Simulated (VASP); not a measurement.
# CmAs (Fm-3m) in VASP: further runs, part 2 of 2

VASP 6.6.1. Earlier steps stand in the parts before.

### 3 Single point, PBE, collinear spin, ferromagnetic start

Contents of INCAR:

```
PREC     = Accurate       # precision mode
ENCUT    = 400            # plane-wave cutoff, eV
EDIFF    = 1E-6           # SCF threshold, eV
ISMEAR   = 0              # smearing method
SIGMA    = 0.05           # smearing width, eV
LREAL    = F              # projectors in reciprocal space
LASPH    = T              # aspherical terms in the spheres
NELM     = 100            # most SCF steps
ALGO     = Normal         # electronic algorithm
ISIF     = 2              # what is computed and relaxed
LWAVE    = F              # write WAVECAR
LCHARG   = F              # write CHGCAR
ISPIN    = 2              # spin polarisation
MAGMOM   = 7 0            # initial moments
LORBIT   = 11             # projections on sites
LMAXMIX  = 6              # l up to which the mixer works
GGA      = PE             # functional
NBANDS   = 22             # bands
ADDGRID  = F
```

Contents of KPOINTS:

```
regular mesh
0
Gamma
  2 2 2
```

Contents of POSCAR:

```
CmAs
1.0
    0.0000000000      2.9505000000      2.9505000000
    2.9505000000      0.0000000000      2.9505000000
    2.9505000000      2.9505000000      0.0000000000
Cm As
1 1
Direct
    0.5000000000      0.5000000000      0.5000000000
    0.0000000000      0.0000000000      0.0000000000
```

Potentials or basis: VASP PAW PBE potentials, release 64 (Cm, As).

Launch:

```
$ cat potpaw_PBE.64/Cm/POTCAR potpaw_PBE.64/As/POTCAR > POTCAR
$ mpirun -np 1 vasp_std > vasp.out
```

OUTCAR:

```text
PREC = Accurate
   ENCUT = 400
   EDIFF = 1E-6
   ISMEAR = 0
   LREAL = F
   LASPH = T
   NELM = 100
   ISIF = 2
   ISPIN = 2
   LORBIT = 11
   GGA = PE

 Found      3 irreducible k-points:

 Following reciprocal coordinates:
            Coordinates               Weight
  0.000000  0.000000  0.000000      1.000000
  0.500000  0.000000  0.000000      4.000000
  0.500000  0.500000  0.000000      3.000000
   k-points           NKPTS =      3   k-points in BZ     NKDIM =      3   number of bands    NBANDS=     22
   number of dos      NEDOS =    301   number of ions     NIONS =      2
   total plane-waves  NPLWV =  21952
   dimension x,y,z NGX =    28 NGY =   28 NGZ =   28
   dimension x,y,z NGXF=    56 NGYF=   56 NGZF=   56
   ions per type =               1   1
   NGX,Y,Z   is equivalent  to a cutoff of  11.16, 11.16, 11.16 a.u.
   NGXF,Y,Z  is equivalent  to a cutoff of  22.31, 22.31, 22.31 a.u.
 SYSTEM =  unknown system
   PREC   = accura    normal or accurate (medium, high low for compatibility)
   ISTART =      0    job   : 0-new  1-cont  2-samecut
   ICHARG =      2    charge: 1-file 2-atom 10-const
   ISPIN  =      2    spin polarized calculation?
   LNONCOLLINEAR =      F non collinear calculations
   LSORBIT =      F    spin-orbit coupling
   LASPH  =      T    aspherical Exc in radial PAW
   ENCUT  =  400.0 eV  29.40 Ry    5.42 a.u.   6.80  6.80  6.80*2*pi/ulx,y,z
   NELM   =    100;   NELMIN=  2; NELMDL= -5     # of ELM steps
   EDIFF  = 0.1E-05   stopping-criterion for ELM
[... 8 lines left out ...]
   TEBEG  =    0.0;   TEEND  =   0.0 temperature during run
   PSTRESS=    0.0 pullay stress
   NELECT =      23.0000    total number of electrons
   NUPDOWN=      -1.0000    fix difference up-down
   EMIN   =  10.00;   EMAX   =-10.00  energy-range for DOS
   EFERMI =   0.00;   METHOD = LEGACY
   ISMEAR =     0;   SIGMA  =   0.05  broadening in eV -4-tet -1-fermi 0-gaus
   EFERMI_NEDOS =   21; number of points for ismear=-14 and -15
   IALGO  =     38    algorithm
   IMIX   =      4    mixing-type and parameters
     AMIX     =   0.40;   BMIX     =  1.00
     AMIX_MAG =   1.60;   BMIX_MAG =  1.00
  volume/ion in A,a.u.               =      25.69       173.33
  Fermi-wavevector in a.u.,A,eV,Ry     =   1.252406  2.366704 21.341023  1.568521
  Thomas-Fermi vector in A             =   2.386308
   LORBIT       =     11    0 simple, 1 ext, 2 COOP (PROOUT), +10 PAW based schemes
[... 24 lines left out ...]

 E-fermi :   7.5601     XC(G=0): -10.5688

 val. band max:        7.5601074473   @ k =   0.5000   0.5000   0.0000
 cond. band min:       7.5601079697   @ k =   0.5000   0.5000   0.0000
 fundamental gap:      0.0000005224
 Fermi energy:         7.5601077085

 spin component 1

 k-point     1 :       0.0000    0.0000    0.0000
  band No.  band energies     occupation
      1     -44.2428      1.00000
      2     -13.9674      1.00000
      3     -13.9674      1.00000
      4     -13.9674      1.00000
      5      -3.6835      1.00000
      6       4.5318      1.00000
[... 64 lines left out ...]
     21      13.3912      0.00000
     22      17.6697      0.00000
 Fermi energy:         7.5601077085

 spin component 2

 k-point     1 :       0.0000    0.0000    0.0000
  band No.  band energies     occupation
      1     -40.6679      1.00000
      2     -11.3934      1.00000
      3     -11.3934      1.00000
      4     -11.3934      1.00000
      5      -3.8623      1.00000
      6       6.5714      1.00000
[... 64 lines left out ...]
     21      14.5016      0.00000
     22      17.8683      0.00000

------------------------ aborting loop because EDIFF is reached ----------------------------------------

  FORCE on cell =-STRESS in cart. coord.  units (eV):
  Direction    XX          YY          ZZ          XY          YZ          ZX
  --------------------------------------------------------------------------------------
  -------------------------------------------------------------------------------------
  Total       -0.7158824     -0.7158824     -0.7158824     -0.0000000     -0.0000000      0.0000000
  in kB      -22.3272590    -22.3272590    -22.3272590     -0.0000000     -0.0000000      0.0000000
  external PRESSURE =     -22.3272590 kB  Pullay stress =       0.0000000 kB

 VOLUME and BASIS-vectors are now :
 -----------------------------------------------------------------------------
  energy-cutoff  :      400.00
  volume of cell :       51.37
      direct lattice vectors                 reciprocal lattice vectors
     0.000000000  2.950500000  2.950500000    -0.169462803  0.169462803  0.169462803
     2.950500000  0.000000000  2.950500000     0.169462803 -0.169462803  0.169462803
     2.950500000  2.950500000  0.000000000     0.169462803  0.169462803 -0.169462803

 POSITION                                       TOTAL-FORCE (eV/Angst)
 -----------------------------------------------------------------------------------
      2.95050      2.95050      2.95050        -0.000000     -0.000000     -0.000000
      0.00000      0.00000      0.00000         0.000000      0.000000      0.000000
 -----------------------------------------------------------------------------------
    total drift:                                0.000000      0.000000      0.000000

  FREE ENERGIE OF THE ION-ELECTRON SYSTEM (eV)
  ---------------------------------------------------
  free  energy   TOTEN  =       -24.2423540638 eV

  energy  without entropy=      -24.2317755092  energy(sigma->0) =      -24.23706479

 total charge

# of ion       s       p       d       f       tot
--------------------------------------------------
    1        2.111   6.254   0.774   7.023  16.162
    2        1.202   1.612   0.027   0.000   2.842
--------------------------------------------------
tot          3.313   7.866   0.801   7.023  19.003

 magnetization (x)

# of ion       s       p       d       f       tot
--------------------------------------------------
    1        0.013  -0.120   0.074   6.467   6.434
    2       -0.012  -0.219   0.002   0.000  -0.230
--------------------------------------------------
tot          0.000  -0.339   0.076   6.467   6.204
```

OSZICAR:

```text
N       E                     dE             d eps       ncg     rms          rms(c)
DAV:   1     0.138472140453E+03    0.13847E+03   -0.91977E+03   280   0.111E+03
DAV:   2    -0.590364322781E+01   -0.14438E+03   -0.13604E+03   296   0.234E+02
[... 13 lines left out ...]
DAV:  16    -0.242524468785E+02    0.53224E-02   -0.41951E-03   346   0.501E-01    0.103E+00
DAV:  17    -0.242495978409E+02    0.28490E-02   -0.93466E-04   346   0.252E-01    0.733E-01
DAV:  18    -0.242423957676E+02    0.72021E-02   -0.12597E-02   276   0.111E+00    0.581E-01
DAV:  19    -0.242423158853E+02    0.79882E-04   -0.17080E-03   426   0.284E-01    0.191E-01
DAV:  20    -0.242423544882E+02   -0.38603E-04   -0.85577E-05   328   0.693E-02    0.729E-02
DAV:  21    -0.242423540638E+02    0.42435E-06   -0.97876E-06   340   0.221E-02
   1 F= -.24242354E+02 E0= -.24237065E+02  d E =-.105786E-01  mag=     6.2513
```

stdout:

```text
POSCAR found type information on POSCAR CmAs
 POSCAR found :  2 types and       2 ions
 scaLAPACK will be used
 LDA part: xc-table for (Slater+PW92), standard interpolation
 POSCAR, INCAR and KPOINTS ok, starting setup
 FFT: planning ... GRIDC
 FFT: planning ... GRID_SOFT
 FFT: planning ... GRID
 WAVECAR not read
 entering main loop
```

These settings aren't checked as converged: the numbers below hold their error.

Results:

```yaml
Free_energy: -24.2424 eV
Pressure: -2.2 GPa
Band_gap_on_the_k_mesh: none (metal or under the smearing width)
Net_moment: 6.25 μB per cell
Site_moments: Cm +6.43; As -0.23 μB
Valence_electrons_inside_the_program's_atomic_spheres: Cm 16.16; As 2.84
```

Caveat: the k mesh is coarse (spacing up to 0.92 Å⁻¹), so the values aren't converged; the magnetic or orbital state may not be the lowest; spin-orbit coupling is left out, which moves the levels of the heavy elements.

### 4 Single point, PBE, collinear spin, ferromagnetic start

Edit INCAR of step 3 so:

```diff
@@ -1,3 +1,3 @@
 PREC     = Accurate       # precision mode
-ENCUT    = 400            # plane-wave cutoff, eV
+ENCUT    = 460            # plane-wave cutoff, eV
 EDIFF    = 1E-6           # SCF threshold, eV
```

KPOINTS is that of step 3.

POSCAR is that of step 3.

Launch:

```
$ cat potpaw_PBE.64/Cm/POTCAR potpaw_PBE.64/As/POTCAR > POTCAR
$ mpirun -np 1 vasp_std > vasp.out
```

Hardware: 1 thread of AMD EPYC 7R13 (Zen 3), shared host.

These settings aren't checked as converged: the numbers below hold their error.

What came out:

```yaml
Free_energy: -24.2401 eV
Pressure: -3.4 GPa
Band_gap_on_the_k_mesh: none (metal or under the smearing width)
Net_moment: 6.25 μB per cell
Site_moments: Cm +6.43; As -0.23 μB
Valence_electrons_inside_the_program's_atomic_spheres: Cm 16.15; As 2.84
```

Caveat: the k mesh is coarse (spacing up to 0.92 Å⁻¹), so the values aren't converged; the magnetic or orbital state may not be the lowest; spin-orbit coupling is left out, which moves the levels of the heavy elements.
